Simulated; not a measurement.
# TiB (F-43m), a vibration from a frozen displacement

Method: DFT PBEsol, scalar-relativistic, plane waves, PAW. The runs took a 420 eV cutoff, a Γ-centred 20×20×20 mesh and Gaussian smearing (0.15 eV). No spin polarisation. Energies are free energies at this smearing, counted from the undisturbed cell; pressure is positive in compression.

Reference structure (as given, not relaxed at this level; it stands at 112.4 GPa, and it needn't be the usual structure):

```
CELL_PARAMETERS angstrom
0.00000 2.10100 2.10100
2.10100 0.00000 2.10100
2.10100 2.10100 0.00000
ATOMIC_POSITIONS crystal
Ti 0.75000 0.75000 0.75000
B 0.00000 0.00000 0.00000
```

Every B atom is moved by x along the Cartesian unit vector (0.000, -0.707, -0.707); the cell and all other atoms stay fixed. The cell's volume is 18.55 Å³; the moved atoms weigh 10.810 u together and the others 47.867 u. Some rows repeat others by symmetry and weren't run.

```csv
x (Å),ΔE (meV/cell),total force on the moved atoms along the move (eV/Å),pressure (GPa)
-0.1000,105.84,2.0937,112.8739
-0.0875,81.25,1.8405,112.7693
-0.0750,59.84,1.5848,112.6757
-0.0625,41.64,1.3262,112.5944
-0.0500,26.70,1.0646,112.5269
-0.0375,15.04,0.8006,112.4743
-0.0250,6.69,0.5347,112.4368
-0.0125,1.67,0.2676,112.4144
0.0000,0.00,0.0000,112.4070
0.0125,1.67,-0.2676,112.4144
0.0250,6.69,-0.5347,112.4368
0.0375,15.04,-0.8006,112.4743
0.0500,26.70,-1.0646,112.5269
0.0625,41.64,-1.3262,112.5944
0.0750,59.84,-1.5848,112.6757
0.0875,81.25,-1.8405,112.7693
0.1000,105.84,-2.0937,112.8739
```

Task: What frequency belongs to this motion?

Result: The force constant is k = −dF/dx = 21.406 eV/Å², from the parabola through x = -0.0125, 0 and 0.0125. In every cell the moved atoms swing against the rest, so the mass is μ = m₁m₂/(m₁ + m₂) = 8.818 u, and ν̃ = 521.5 cm⁻¹ × √(|k|/μ) = 812 cm⁻¹, at this cell's pressure of 112.4 GPa. To first order in x, and within 1 %, the force on every atom lies along the move and, within each of the two groups, in proportion to the atom's mass, so this is itself a mode at the zone centre of this cell.

Task: How far does the harmonic law reach?

Result: At x = -0.100 Å, kx²/2 = 107.03 meV against the computed 105.84 meV (-1.1 %): the well is still close to harmonic there.

Task: The pressure changes with x². What does that say about the frequency under compression?

Result: With E = k(V)x²/2, k ∝ V^(−2γ) and x scaling with the cell as V^(1/3), P − P0 = −∂E/∂V = (2γ − 2/3) ΔE/V. At x = 0.0250 Å, V(P − P0) = 18.55 × 0.02983 / 160.2 eV = 3.45 meV and ΔE = 6.69 meV, so γ = 1/3 + V(P − P0)/(2ΔE) = 0.59. This is the Grüneisen parameter of the motion under uniform scaling of the cell: shrinking the cell evenly by 1 % in volume raises the frequency by about 0.59 %.

In a metal these slopes depend on the k mesh and the smearing.

Timing: 9 of the runs behind this (PBEsol single point; inputs of 2 atoms) took 6.8 s to 1.9 min of wall time each (median 80 s), on one thread of Arm Neoverse N1 or Arm Neoverse V2. Launch command: `dft run input.yaml --threads 1 --pin off --max-ram 2560MiB --backend cpu --events-out ev --progress --plain --runs-dir out`. The hosts were shared with other jobs. The program was a development build.
